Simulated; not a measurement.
**TiTe2: the cell at several levels of theory**

Cell and atoms of TiTe2, CdI2 type are relaxed in turn with PBE-D3(BJ) and r2SCAN+rVV10.

The runs shown are made with an electronic-structure code. PAW datasets, plane waves, zero pressure. (Simulation; spin polarisation is off.)

## Step 1: The cell

This is the cell as the run starts from it, not yet at rest; its lengths are not the crystal's.

The symmetry is P-3m1 (No. 164, trigonal); a = 4.451 Å, c = 6.650 Å in the conventional setting, 38.04 Å³ an atom. Near Ti stand 6 Te at 3.14 Å; near Te stand 3 Ti at 3.14 Å.

Structure file:

```cif
data_structure
_symmetry_space_group_name_H-M 'P-3m1'
_symmetry_Int_Tables_number 164
_cell_length_a 4.4512
_cell_length_b 4.4512
_cell_length_c 6.6504
_cell_angle_alpha 90.000
_cell_angle_beta 90.000
_cell_angle_gamma 120.000
_cell_volume 114.11
loop_
_atom_site_label
_atom_site_type_symbol
_atom_site_symmetry_multiplicity
_atom_site_Wyckoff_symbol
_atom_site_fract_x
_atom_site_fract_y
_atom_site_fract_z
_atom_site_occupancy
Ti1 Ti 1 a 0.00000 0.00000 0.00000 1
Te1 Te 2 d 0.33333 0.66667 0.27197 1
```

## Step 2: Relaxing with PBE-D3(BJ)

Contents of input.yaml:

```yaml
crystal:
  lattice:
    - [4.45123424, 0.0, 0.0]
    - [-2.22561712, 3.85488193, 0.0]
    - [0.0, 0.0, 6.650411488]
  atoms:
    - { symbol: Ti, position: [0.0, 0.0, 0.0] }
    - { symbol: Te, position: [0.3333333333, 0.6666666667, 0.2719689973] }
    - { symbol: Te, position: [0.6666666667, 0.3333333333, 0.7280310027] }
kpoints:
  mp_grid: { grid: [6, 6, 4] }
hamiltonian:
  xc: pbe
  dispersion: d3bj
scf:
  occupations: { method: fermi_dirac, width: 0.02 }
relax:
  f_tol: 0.005
  cell: {}
```

Started as:

```
dft run input.yaml --threads 2 --pin off --max-ram 2211MiB --backend cpu --events-out ev --progress --plain --runs-dir out
```

After this run come: r2SCAN+rVV10: cell and atoms.

**Question.** What will these runs give? Wanted: for each run, a; c; volume; space group; SCF geometries.

The runs gave:

```
       level  a (Å)  c (Å)  volume (Å³/atom)  space group  SCF geometries
  PBE-D3(BJ)  3.718  6.324            25.236        P-3m1               9
r2SCAN+rVV10  3.791  6.554            27.189        P-3m1               7
```

**Reading.** The first relaxation changed the volume by -33.7 % from the start. The volume runs from PBE-D3(BJ) (least) to r2SCAN+rVV10 (most), a spread of 7.7 %, or 2.5 % in length if all axes shared it alike. The meshes differ: PBE-D3(BJ) 6×6×4, r2SCAN+rVV10 12×12×4.

**Sources of the measured values.**

The values concern the trigonal 1T phase of TiTe₂ (P-3m1).

Rietveld refinement of synchrotron powder diffraction at about 0.36 GPa gave a = 3.764 Å, c = 6.467 Å and a cell volume of 79.36 Å³ [1]. The polycrystalline sample contained a little elemental tellurium [1]. A calculated cell is best relaxed at that pressure; thermal expansion and zero-point motion then leave the measured volume larger than the static one, by roughly 1%.

A Murnaghan fit to volumes up to about 8 GPa gave B₀ = 28.6 GPa with B₀′ = 7.19 [1]. The two parameters are correlated, and the fit spans an anomaly in c/a near 2 GPa, so comparing volumes over the same range is a better test than comparing B₀ alone. At about 8 GPa a first-order transition to a monoclinic C2/m phase sets in, and the phases coexist up to 16 GPa [1]. This onset need not coincide with a calculated enthalpy crossing.

Raman scattering from the powder at ambient conditions put Eg at 105 cm⁻¹ and A1g at 143 cm⁻¹; earlier single-crystal work, quoted in the same paper, gave 102 and 145 cm⁻¹ [1]. The differences have opposite signs, so no uniform frequency shift explains them. Up to about 2 GPa, Eg rises by 3.07 ± 0.67 cm⁻¹/GPa [1]. Its Grüneisen parameter, 0.84, was derived from this slope and the bulk modulus [1], and is not an independent check.

Normal-emission photoemission from a cleaved crystal placed the bonding Te 5pxy states along Γ–A about 1.7 eV below the Fermi level, from a weak peak without dispersion [2]. Spin-orbit coupling splits these states by a few tenths of an eV and belongs in the calculation.

Sources

[1] "Switching of the topologically trivial and non-trivial quantum phase transitions in compressed 1T-TiTe2: Experiments and Theory" (2017, arXiv:1709.00815)
[2] "Three-dimensional band structure of layered TiTe2: Photoemission final-state effects" (2006, arXiv:cond-mat/0604285)

Wall time of the runs with 3 atoms in the input: PBE-D3(BJ) relaxation, 15 s; r2SCAN+rVV10 relaxation, 64 s. They ran on 2 threads of Arm Neoverse V2. Each time covers all that its run computed. The hosts were shared, and the program was a development build.
